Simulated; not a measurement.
# ZrO2: Mo on a Zr site, part 2 of 4

What does Mo on a Zr site do to the electrons of ZrO2? The defect is relaxed in a supercell and its densities are compared with the perfect crystal's.

DFT PBE, scalar-relativistic, plane waves, PAW.

## Step 3: Relaxing the defect cell

Atoms within 3.2 Å of the site are nudged at random by about 0.03 Å and given small starting moments, so that symmetry and spin can break.

input.yaml, as its differences from that of step 2:

```diff
@@ -6,3 +6,3 @@
   atoms:
-    - { symbol: Zr, position: [0.11825, 0.87565, 0.0336] }
+    - { symbol: Mo, position: [0.127091712, 0.8784596732, 0.0338541242], spin: 0.5 }
     - { symbol: Zr, position: [0.11825, 0.37565, 0.5336] }
@@ -22,3 +22,3 @@
     - { symbol: Zr, position: [0.40795, 0.41535, 0.2836] }
-    - { symbol: O, position: [0.34655, 0.88245, 0.9849] }
+    - { symbol: O, position: [0.3476133811, 0.8852365325, 0.9794690286], spin: 0.5 }
     - { symbol: O, position: [0.34655, 0.38245, 0.4849] }
@@ -26,3 +26,3 @@
     - { symbol: O, position: [0.84655, 0.88245, 0.4849] }
-    - { symbol: O, position: [0.14755, 0.86165, 0.2651] }
+    - { symbol: O, position: [0.1406127369, 0.8594752942, 0.2648637019], spin: 0.5 }
     - { symbol: O, position: [0.14755, 0.36165, 0.7651] }
@@ -31,6 +31,6 @@
     - { symbol: O, position: [0.15345, 0.11755, 0.5151] }
-    - { symbol: O, position: [0.15345, 0.61755, 0.0151] }
+    - { symbol: O, position: [0.155997979, 0.6203328291, 0.0156213803] }
     - { symbol: O, position: [0.65345, 0.61755, 0.5151] }
     - { symbol: O, position: [0.65345, 0.11755, 0.0151] }
-    - { symbol: O, position: [0.35245, 0.13835, 0.2349] }
+    - { symbol: O, position: [0.3560454856, 0.1422514488, 0.2377563729], spin: 0.5 }
     - { symbol: O, position: [0.35245, 0.63835, 0.7349] }
@@ -38,3 +38,3 @@
     - { symbol: O, position: [0.85245, 0.13835, 0.7349] }
-    - { symbol: O, position: [0.86895, 0.6611, 0.86155] }
+    - { symbol: O, position: [0.872673245, 0.666385982, 0.86392512], spin: 0.5 }
     - { symbol: O, position: [0.86895, 0.1611, 0.36155] }
@@ -44,3 +44,3 @@
     - { symbol: O, position: [0.54955, 0.0074, 0.38845] }
-    - { symbol: O, position: [0.04955, 0.0074, 0.88845] }
+    - { symbol: O, position: [0.0478747746, 0.0077801796, 0.8846730949], spin: 0.5 }
     - { symbol: O, position: [0.04955, 0.5074, 0.38845] }
@@ -51,5 +51,7 @@
     - { symbol: O, position: [0.95045, 0.4926, 0.61155] }
-    - { symbol: O, position: [0.95045, 0.9926, 0.11155] }
+    - { symbol: O, position: [0.9530723215, 0.9936393747, 0.1112655328], spin: 0.5 }
     - { symbol: O, position: [0.45045, 0.9926, 0.61155] }
     - { symbol: O, position: [0.45045, 0.4926, 0.11155] }
+magnetization:
+  spin_polarized: true
 basis:
@@ -67,5 +69,10 @@
   stress: false
-  eigenvalues: true
+  eigenvalues: false
   bader: false
-  write_density: true
+  write_density: false
   volumetric_format: npy
+  populations: true
+relax:
+  adjacent_minimum: "off"
+  max_steps: 25
+  f_tol: 0.05
```

On the command line:

```
> dft run input.yaml --threads 4 --pin off --max-ram 10240MiB --backend cpu --events-out ev --progress --plain --runs-dir out
```

Output:

```text
settings of this run that can trade accuracy for cost: output.eigenvalues: false. Do not mix this run's numbers with those of runs without the same settings; the input reference describes each key
Warning: RAYON_NUM_THREADS=4 ignored (pool sized by the plan → 4); use --threads N
Engine: dft, aarch64-unknown-linux-gnu
Pseudopotentials: kind: paw
Pseudopotential: Mo, paw, valence charge 14, recommended cutoff 420 eV (normal), Mo.paw
Pseudopotential: Zr, paw, valence charge 12, recommended cutoff 420 eV (normal), Zr.paw
Pseudopotential: O, paw, valence charge 6, recommended cutoff 420 eV (normal), O.paw
Functional definition: PBE
  parameter kappa = 0.804
  parameter beta = 0.06672455060314922
  exchange = pbe_x(kappa = kappa, mu = beta*pi^2/3)
  correlation = pbe_c(beta = beta)
Crystal: 48 atoms, lattice volume = 563.039 Å³
Basis set: ecut = 420 eV, 11017 PW (Γ), exchange–correlation on 120×120×128 points (8 copies of the dense FFT grid, shifted against one another)
Bands: 243, of which v1, the nominal top of the filled ones, is band 193 counted from 1 (192 counted from 0)
Symmetry: 1 space group operations
Space group: P1 (ITA 1), of the structure as read, at distance tolerance 8.3e-5 Å
Magnetic group: BNS 1.1 (UNI 1), of the structure as read, at distance tolerance 8.3e-5 Å
k-points: 8
Non-local potential: Mo, projectors of the file, l = 0: 3, l = 1: 2, l = 2: 2, l = 3: 1
Non-local potential: Zr, projectors of the file, l = 0: 3, l = 1: 2, l = 2: 2, l = 3: 2
Non-local potential: O, projectors of the file, l = 0: 2, l = 1: 2, l = 2: 1
PAW form: soft (Blöchl's): semilocal exchange-correlation on the pseudo side does not see the compensation charge
PAW one-centre angular grid: Mo, 590 points (default); XC on 64 Gauss nodes
PAW one-centre angular grid: Zr, 590 points (default); XC on 64 Gauss nodes
PAW one-centre angular grid: O, 110 points (default); XC on 64 Gauss nodes
Initial density: superposition of atomic densities (chi_scale 0.1, normalization cell, long waves kept (reshape's long-wave potential 0.19 eV rms))
Starting moments: Σ|m| = 3.5 μB on 7 of 48 sites
Initial wavefunctions: pseudopotential atomic-orbital guess
Functional: x = pbe(κ = 0.804, μ = 0.2195149727645171), c = pbe(β = 0.06672455060314922)
SCF iter   1: F=—  HF=-85940.682017 eV  |F-HF|=—  |Δ(HF+E_count)|=         —  Δρ=4.27e-2 (↑4.27e-2 ↓3.71e-2)  dr2=8.66e1  dr2_m=7.64e-1  M=1.011 μB ∫|m|=1.453 μB  β_m=0.30  ethr=3.10e-3  ⟨swp⟩=4.9  Hψ=12674  notcnv=0  defer=152
Mixer restart at iter 1: flushing history
preconditioner: auto → Kerker (q_TF=auto, 2.562 Å⁻¹)  [metal: Δε(μ)=0.003 eV  Ē_g=11.174 eV  σ=0.050 eV  W_gap=0.03  n_scr=160 (ndim 8)  ℏωp=25.1 eV  f_vac=0.000  D(μ)=14.65/eV (n_scr^D=94)]
spin=Collinear: Kerker preconditioning applied to the charge; magnetization (m = ρ↑ − ρ↓) channel mixes plain (no charge-response kernel on spin).
SCF iter   2: F=—  HF=-85944.759334 eV  |F-HF|=—  |Δ(HF+E_count)|=    4.08e0  Δρ=2.68e-2 (↑2.68e-2 ↓2.55e-2)  dr2=3.37e1  dr2_m=4.63e-1  M=1.083 μB ∫|m|=1.339 μB  β_m=0.52  ethr=3.10e-3  ⟨swp⟩=2.0  Hψ=7463  notcnv=0  defer=649
SCF iter   3: F=—  HF=-85948.776665 eV  |F-HF|=—  |Δ(HF+E_count)|=    4.02e0  Δρ=1.24e-2 (↑1.24e-2 ↓1.22e-2)  dr2=3.85e0  dr2_m=2.00e-1  M=1.633 μB ∫|m|=1.682 μB  β_m=0.75  ethr=3.10e-3  ⟨swp⟩=3.8  Hψ=7540  notcnv=0  defer=659
SCF iter   4: F=—  HF=-85950.237299 eV  |F-HF|=—  |Δ(HF+E_count)|=    1.46e0  Δρ=7.16e-3 (↑7.16e-3 ↓6.43e-3)  dr2=7.97e-1  dr2_m=2.91e-2  M=2.000 μB ∫|m|=2.038 μB  β_m=0.72  ethr=9.98e-4  ⟨swp⟩=3.1  Hψ=7550  notcnv=0  defer=684
SCF iter   5: F=—  HF=-85950.510929 eV  |F-HF|=—  |Δ(HF+E_count)|=   2.74e-1  Δρ=2.73e-3 (↑2.73e-3 ↓2.18e-3)  dr2=1.56e-1  dr2_m=6.10e-3  M=2.000 μB ∫|m|=2.073 μB  β_m=0.80  ethr=2.06e-4  ⟨swp⟩=2.0  Hψ=6390  notcnv=0  defer=686
preconditioner: auto → Resta (q_TF=auto, 2.562 Å⁻¹)  ε∞=4.2  [insulator: Δε(μ)=1.160 eV  Ē_g=16.364 eV  σ=0.050 eV  W_gap=1.00  n_scr=160 (ndim 8)  ℏωp=29.2 eV  f_vac=0.006  D(μ)=0.00/eV (n_scr^D=0)  ε∞_Penn≈4.2]
spin=Collinear: Resta preconditioning applied to the charge; magnetization (m = ρ↑ − ρ↓) channel mixes plain (no charge-response kernel on spin).
SCF iter   6: F=—  HF=-85950.595288 eV  |F-HF|=—  |Δ(HF+E_count)|=         —  Δρ=1.64e-3 (↑1.64e-3 ↓1.43e-3)  dr2=5.20e-2  dr2_m=1.14e-3  M=2.000 μB ∫|m|=2.122 μB  β_m=0.80  ethr=4.04e-5  ⟨swp⟩=2.0  Hψ=7100  notcnv=0  defer=696
Mixer restart at iter 6: flushing history
SCF iter   7: F=—  HF=-85950.601159 eV  |F-HF|=—  |Δ(HF+E_count)|=   5.87e-3  Δρ=1.42e-3 (↑1.35e-3 ↓1.42e-3)  dr2=3.82e-2  dr2_m=1.58e-4  M=2.000 μB ∫|m|=2.129 μB  β_m=0.67  ethr=1.35e-5  ⟨swp⟩=2.0  Hψ=6031  notcnv=0  defer=696
SCF iter   8: F=—  HF=-85950.595816 eV  |F-HF|=—  |Δ(HF+E_count)|=   5.34e-3  Δρ=4.42e-4 (↑4.42e-4 ↓3.78e-4)  dr2=5.04e-3  dr2_m=1.01e-4  M=2.000 μB ∫|m|=2.131 μB  β_m=0.82  ethr=9.88e-6  ⟨swp⟩=2.0  Hψ=5984  notcnv=0  defer=696
SCF iter   9: F=—  HF=-85950.597983 eV  |F-HF|=—  |Δ(HF+E_count)|=   2.17e-3  Δρ=1.60e-4 (↑1.52e-4 ↓1.60e-4)  dr2=5.37e-4  dr2_m=1.11e-6  M=2.000 μB ∫|m|=2.136 μB  β_m=0.75  ethr=1.31e-6  ⟨swp⟩=2.0  Hψ=5965  notcnv=0  defer=696
SCF iter  10: F=—  HF=-85950.598212 eV  |F-HF|=—  |Δ(HF+E_count)|=   2.29e-4  Δρ=5.41e-5 (↑5.41e-5 ↓5.29e-5)  dr2=5.52e-5  dr2_m=8.87e-7  M=2.000 μB ∫|m|=2.136 μB  β_m=0.77  ethr=1.39e-7  ⟨swp⟩=2.0  Hψ=6336  notcnv=0  defer=696
SCF iter  11: F=-85950.598232 eV  HF=-85950.598240 eV  |F-HF|=7.91e-6  |Δ(HF+E_count)|=   2.75e-5  Δρ=3.03e-5 (↑2.72e-5 ↓3.03e-5)  dr2=1.45e-5  dr2_m=9.21e-8  M=2.000 μB ∫|m|=2.136 μB  ethr=1.43e-8  ⟨swp⟩=1.5  Hψ=9928  notcnv=0
SCF 1 converged in 11 iterations: F = -85950.598232 eV  dr2 = 1.45e-5
relax step   1: F+E_penalty+E_count = -85950.59823172 eV  Δ(F+E_penalty+E_count) = +0.000e0 eV  max|allowed force component| = 1.489e0 eV/Å  Δτ_max = 0.0000 Å  (11 SCF iters, dr2 threshold 6.25e-5 eV, accepted)
[... 14 lines left out ...]
relax step   2: F+E_penalty+E_count = -85950.88294262 eV  Δ(F+E_penalty+E_count) = -2.847e-1 eV  max|allowed force component| = 4.437e-1 eV/Å  Δτ_max = 0.1232 Å  (7 SCF iters, dr2 threshold 1.00e-4 eV, accepted)
[... 9 lines left out ...]
relax step   3: F+E_penalty+E_count = -85950.94949249 eV  Δ(F+E_penalty+E_count) = -6.655e-2 eV  max|allowed force component| = 2.050e-1 eV/Å  Δτ_max = 0.0377 Å  (6 SCF iters, dr2 threshold 1.23e-5 eV, accepted)
[... 9 lines left out ...]
relax step   4: F+E_penalty+E_count = -85950.97261184 eV  Δ(F+E_penalty+E_count) = -2.312e-2 eV  max|allowed force component| = 4.449e-2 eV/Å  Δτ_max = 0.0316 Å  (6 SCF iters, dr2 threshold 3.73e-6 eV, accepted)
[... 8 lines left out ...]
relax step   5: F+E_penalty+E_count = -85950.97261210 eV  Δ(F+E_penalty+E_count) = -2.582e-7 eV  max|allowed force component| = 4.435e-2 eV/Å  Δτ_max = 0.0000 Å  (4 SCF iters, accepted)
SCF converged after 4 iterations
Magnetization: 2.0000 μB (194.0000 up, 192.0000 down)
Absolute magnetization: 2.1297 μB (∫|ρ↑−ρ↓|, with the PAW one-centre terms)
Spin contamination: 0.0077 ħ² per cell (⟨S²⟩ above its minimum at these occupations)
Per-site moments (μB) at R_I (Å): [(1.022781499662307, 0.8307246203069709), (0.00022175943191358235, 0.8470580713827608), (0.0007005716679680363, 0.8420668699253075), (0.0002759148022699397, 0.8440971242770212), (0.007464989629612383, 0.8443852861610028), (0.002239190677956562, 0.8435056132953749), (0.00814093062464504, 0.8500295687306116), (0.0025560086471847865, 0.8454575342668613), (0.004570886988715638, 0.8490753286376866), (0.0032437667014652634, 0.8431028398735398), (0.00026265438519023265, 0.8441380660733043), (0.002118431487623451, 0.8449012655593754), (0.005417392557421303, 0.8438292539355987), (0.006605193630248906, 0.8519097166391847), (0.0027388144919551034, 0.8466135217385797), (0.0019617786524894335, 0.8460665993209131), (0.021667929431412606, 0.8864469660582069), (0.0015486625742293697, 0.889849119018431), (0.00039487332612887744, 0.8869901965092714), (0.0009090822116707324, 0.8866211019959163), (0.0192581026369123, 0.8786719294277223), (0.00024048365559765016, 0.8975768547935775), (0.0008413508369495665, 0.8884156836632039), (0.0015005811313188921, 0.884262541209571), (0.0005449058300448171, 0.8907104820625782), (0.00443048278410556, 0.8947620826760516), (0.001781825789602727, 0.8853378325808486), (-7.670378824695893e-5, 0.8853247951667694), (0.01314198854249768, 0.8929810307243974), (0.0007326866085235107, 0.8849863814571846), (0.0011261544385297133, 0.8849467604898358), (0.0009027911771779746, 0.8819208171737877), (0.041545702277173385, 0.841755878086707), (-4.984966829656853e-5, 0.8470580713827608), (0.0029238812713669677, 0.8420668699253075), (0.001267707889089335, 0.8440971242770212), (0.0022071171738407593, 0.8443852861610028), (0.002207353988188965, 0.8435056132953749), (0.022628654206486295, 0.8307246203069709), (-0.00011758207382817983, 0.8454575342668613), (0.0009767566308107158, 0.8490753286376866), (0.0023140050783966295, 0.8431028398735398), (-0.0003460470586281763, 0.8441380660733043), (0.0018053739299783897, 0.8449012655593754), (0.0018668119308779655, 0.8438292539355987), (0.007811419097325949, 0.8510340557029671), (0.0012609051091114474, 0.8466135217385797), (-0.00010191554559948293, 0.8460665993209131)]
Free energy (F): -85950.972612 eV
Harris-Foulkes:  -85950.972612 eV  (|F-HF|=2.12e-8)
Internal energy: -85950.972612 eV  (E = F + TS)
E sigma→0 (E₀):  -85950.972612 eV
Fermi energy:    13.255757 eV
--- Per-component energies (eV) ---
  E_band       = -1519.650459
  E_kinetic    = 11100.643528
  E_local      = -20834.495383  (includes V_loc(G=0)·N_el)
  E_nonlocal   = 2809.975345
  E_hartree    = 7011.322128
  E_xc         = -5005.605317
  E_vxc        = -6152.684286  (∫ρ·V_xc dr)
  E_paw        = -52551.370480  (= ΣΔE_a)
  E_vpaw       = -2465.815297  (= ΣTr[D̂ρ^β])
  E_aug_tail   = 0.079637  (compensation charges beyond the density's cutoff)
  E_ewald      = -28481.522070
  E_smearing   = -0.000000  (= −TS)
  E_closure    = 0.000000  (closes the sum)
  Σ components = -85950.972612   (vs F -85950.972612, Δ=0.00e0)
--- Forces (eV/Å), atoms counted from 1 ---
  atom   1  Mo     0.01987322    -0.02494938    -0.04435251
  atom   2  Zr    -0.01146650     0.02119065     0.02820443
  atom   3  Zr     0.00795646     0.01377560    -0.01241479
  atom   4  Zr    -0.00987465     0.01731650     0.01878513
  atom   5  Zr     0.00973712     0.00496754     0.03265251
  atom   6  Zr     0.00032225     0.02951636    -0.01346466
  atom   7  Zr    -0.02276684    -0.02361233    -0.00700148
  atom   8  Zr     0.00372277     0.03054691    -0.02448631
  atom   9  Zr    -0.04011969    -0.00066946     0.01517851
  atom  10  Zr    -0.00874470     0.00651816    -0.01072976
  atom  11  Zr    -0.00776284    -0.01905577     0.02033722
  atom  12  Zr     0.02229763    -0.03055513    -0.02032850
  atom  13  Zr    -0.01650989     0.03524303     0.03359396
  atom  14  Zr     0.03307357    -0.00142907    -0.00781429
  atom  15  Zr     0.00571761    -0.01345428     0.01785489
  atom  16  Zr    -0.01482572    -0.03292395     0.01916439
  atom  17  O      0.00028192     0.00137324     0.01255229
  atom  18  O      0.00447655     0.00241322    -0.00332590
  atom  19  O      0.00063920     0.00141915     0.01199759
  atom  20  O      0.02009466     0.00620643    -0.01614284
  atom  21  O      0.00189745     0.00386905    -0.02625655
  atom  22  O      0.00731101     0.02406772     0.00760878
  atom  23  O      0.00747570     0.00988830     0.00269012
  atom  24  O     -0.00948007    -0.00868584    -0.00497303
  atom  25  O      0.01435473    -0.01072703    -0.01772931
  atom  26  O     -0.00594763    -0.02151671     0.00037585
  atom  27  O      0.00156651     0.00308567     0.00029116
  atom  28  O     -0.02400353     0.00073624    -0.00991355
  atom  29  O     -0.02431217     0.01730453     0.00451983
  atom  30  O      0.01117185    -0.01004864    -0.01415959
  atom  31  O     -0.00741199     0.01207369     0.00126690
  atom  32  O     -0.03263490    -0.00734546    -0.02709039
  atom  33  O     -0.01403299     0.00524758     0.01720505
  atom  34  O      0.00535532    -0.02335971    -0.00142703
  atom  35  O      0.00687142     0.00392004     0.00059183
  atom  36  O      0.02792315    -0.01169996    -0.01438533
  atom  37  O     -0.00590219    -0.00115764    -0.00340366
  atom  38  O      0.01827772    -0.03717697    -0.00675442
  atom  39  O      0.00344603    -0.00138174     0.00183629
  atom  40  O     -0.01270851    -0.00775472    -0.00115499
  atom  41  O      0.00115025    -0.00031239    -0.00667299
  atom  42  O     -0.01335927     0.00744157     0.00657644
  atom  43  O      0.00677330    -0.00515848    -0.00072835
  atom  44  O     -0.00795049     0.03344183     0.02143102
  atom  45  O     -0.00176139    -0.00372591     0.00285757
  atom  46  O      0.01115305    -0.00112209     0.03404406
  atom  47  O      0.02541149     0.00714097    -0.00897797
  atom  48  O      0.01329165    -0.00087929    -0.00792844
  max |Σ_I F_I| component: 4.76e-5 eV/Å
--- Relaxed structure (5 steps of the walk, 5 accepted, 0 SCFs on fresh bases) ---
  F+E_penalty+E_count = -85950.97261210 eV   max|allowed force component| = 4.435e-2 eV/Å
  atoms:
    - { symbol: Mo, position: [0.1182445098520951, 0.8776381341310064, 0.03870423866203887] }
    - { symbol: Zr, position: [0.11715782347263548, 0.37379323648488944, 0.533110773760131] }
    - { symbol: Zr, position: [0.6170508306627339, 0.37469420433822903, 0.03287105987035431] }
    - { symbol: Zr, position: [0.6168410902398347, 0.8741040558228648, 0.5329040832363994] }
    - { symbol: Zr, position: [0.5946768295715608, 0.5859725043236383, 0.7188361424141723] }
    - { symbol: Zr, position: [0.5869406030510365, 0.08187954634637548, 0.21410716573121522] }
    - { symbol: Zr, position: [0.09138118081849807, 0.08279627936983247, 0.7186165605273669] }
    - { symbol: Zr, position: [0.09021378559658548, 0.5852748489235293, 0.21621704326213098] }
    - { symbol: Zr, position: [0.3833830334524875, 0.12680886149887285, 0.46684953507137206] }
    - { symbol: Zr, position: [0.381986800056684, 0.6272029648335614, 0.9659401581500021] }
    - { symbol: Zr, position: [0.8823798632886645, 0.6255703338615862, 0.4665163591185503] }
    - { symbol: Zr, position: [0.882639283861397, 0.12440714082504138, 0.9654911435745446] }
    - { symbol: Zr, position: [0.9113725037121501, 0.4208947117990737, 0.7853889709870069] }
    - { symbol: Zr, position: [0.9092144187810979, 0.9162456322302039, 0.28346916391693705] }
    - { symbol: Zr, position: [0.4083029063894522, 0.9155623628302783, 0.7830061682333505] }
    - { symbol: Zr, position: [0.40823700597810586, 0.41573081157545166, 0.2826274447997763] }
    - { symbol: O, position: [0.3407910580986132, 0.8813444482751605, 0.9823026486613158] }
    - { symbol: O, position: [0.34650563564950565, 0.381661569043839, 0.4849064039274228] }
    - { symbol: O, position: [0.8459187457405095, 0.3829128335555603, 0.9851493520408456] }
    - { symbol: O, position: [0.845148798487878, 0.8826363444740692, 0.4843834477706426] }
    - { symbol: O, position: [0.1493288333300695, 0.863003999196027, 0.26578425819751983] }
    - { symbol: O, position: [0.14721858973640453, 0.3625945039799081, 0.7669842527917671] }
    - { symbol: O, position: [0.6450365532967389, 0.3596592875246023, 0.263845913572239] }
    - { symbol: O, position: [0.6475298831633254, 0.8609300253426084, 0.764921649486327] }
    - { symbol: O, position: [0.15419318807957744, 0.11800362781540182, 0.5159188904229528] }
    - { symbol: O, position: [0.15526676097990427, 0.6278424121430167, 0.01853415111485615] }
    - { symbol: O, position: [0.6539478061982308, 0.6179676456031837, 0.5140254181175958] }
    - { symbol: O, position: [0.655162667044859, 0.11701259589548274, 0.014482893915899242] }
    - { symbol: O, position: [0.3490366272244117, 0.13612302693045641, 0.23137655234385465] }
    - { symbol: O, position: [0.35327904975753177, 0.639459155454861, 0.7343140573615637] }
    - { symbol: O, position: [0.8534284034489706, 0.6401639144541287, 0.23529498159743092] }
    - { symbol: O, position: [0.8570992261192998, 0.13901749924564608, 0.738725931082089] }
    - { symbol: O, position: [0.8718138456303287, 0.664746151301081, 0.8638670598813484] }
    - { symbol: O, position: [0.8682309445156784, 0.16061820466872556, 0.35767398051831545] }
    - { symbol: O, position: [0.3687280657148094, 0.16204450767542833, 0.8625220161286422] }
    - { symbol: O, position: [0.36762968089244724, 0.6615151806256758, 0.3617813274132214] }
    - { symbol: O, position: [0.5490961634163843, 0.5062465760941858, 0.8877711335623331] }
    - { symbol: O, position: [0.5512830640432348, 0.008037732465800057, 0.3891369906181254] }
    - { symbol: O, position: [0.054236948040165656, 0.0010731543462584314, 0.8913931650548923] }
    - { symbol: O, position: [0.049382950178939816, 0.5056775338832413, 0.38716946222163795] }
    - { symbol: O, position: [0.6343804693488735, 0.34016372361455616, 0.6390586080555135] }
    - { symbol: O, position: [0.6314984168587512, 0.8392758106683703, 0.13554564017117834] }
    - { symbol: O, position: [0.13161187580588857, 0.8389180318208729, 0.6359062883265996] }
    - { symbol: O, position: [0.1313195831306728, 0.3387094717859289, 0.13579585573309422] }
    - { symbol: O, position: [0.9498775782665116, 0.49256192390652215, 0.610195626544952] }
    - { symbol: O, position: [0.954108231387871, 0.9875986988389309, 0.10828004235758498] }
    - { symbol: O, position: [0.451243034239458, 0.9950107972132167, 0.6124035334227036] }
    - { symbol: O, position: [0.45042648908913624, 0.49570529706281785, 0.11217081187018627] }
--- Löwdin populations: 48 sites ---
  site symbol       q [e]    m [muB]
     0     Mo     12.6020     1.6553
     1     Zr     10.5605     0.0007
     2     Zr     10.5624     0.0018
     3     Zr     10.5637     0.0015
     4     Zr     10.5706     0.0249
     5     Zr     10.5622     0.0064
     6     Zr     10.5660     0.0212
     7     Zr     10.5603     0.0061
     8     Zr     10.5625     0.0127
     9     Zr     10.5628     0.0067
    10     Zr     10.5600     0.0010
    11     Zr     10.5575     0.0080
    12     Zr     10.5611     0.0127
    13     Zr     10.5597     0.0190
    14     Zr     10.5632     0.0066
    15     Zr     10.5632     0.0060
    16      O      6.6868     0.0212
    17      O      6.6980     0.0020
    18      O      6.6942     0.0005
    19      O      6.6947     0.0010
    20      O      6.6829     0.0198
    21      O      6.6981     0.0004
    22      O      6.6940     0.0008
    23      O      6.6908     0.0011
    24      O      6.6935     0.0006
    25      O      6.6783     0.0014
    26      O      6.6929     0.0016
    27      O      6.6948     0.0001
    28      O      6.6896     0.0143
    29      O      6.6926     0.0007
    30      O      6.6917     0.0012
    31      O      6.6932     0.0008
    32      O      6.6388     0.0478
    33      O      6.6486     0.0000
    34      O      6.6386     0.0031
    35      O      6.6428     0.0014
    36      O      6.6428     0.0020
    37      O      6.6410     0.0025
    38      O      6.6394     0.0311
    39      O      6.6449    -0.0002
    40      O      6.6437     0.0011
    41      O      6.6426     0.0025
    42      O      6.6366    -0.0004
    43      O      6.6472     0.0020
    44      O      6.6377     0.0022
    45      O      6.6349     0.0122
    46      O      6.6448     0.0016
    47      O      6.6470    -0.0001
  spilling = 0.004210 (of n_electrons = 386.000000)
settings of this run that can trade accuracy for cost: output.eigenvalues: false. Do not mix this run's numbers with those of runs without the same settings; the input reference describes each key
```

Wall time 7.3 min (4 threads of Arm Neoverse N1, shared host); peak memory 3.8 GiB.

```tsv
step	energy from step 1 (eV)	largest force component (eV/Å)
1	0.000	1.489
2	-0.285	0.444
3	-0.351	0.205
4	-0.374	0.044
5	-0.374	0.044
```

(Part 2 of 4 ends here.)
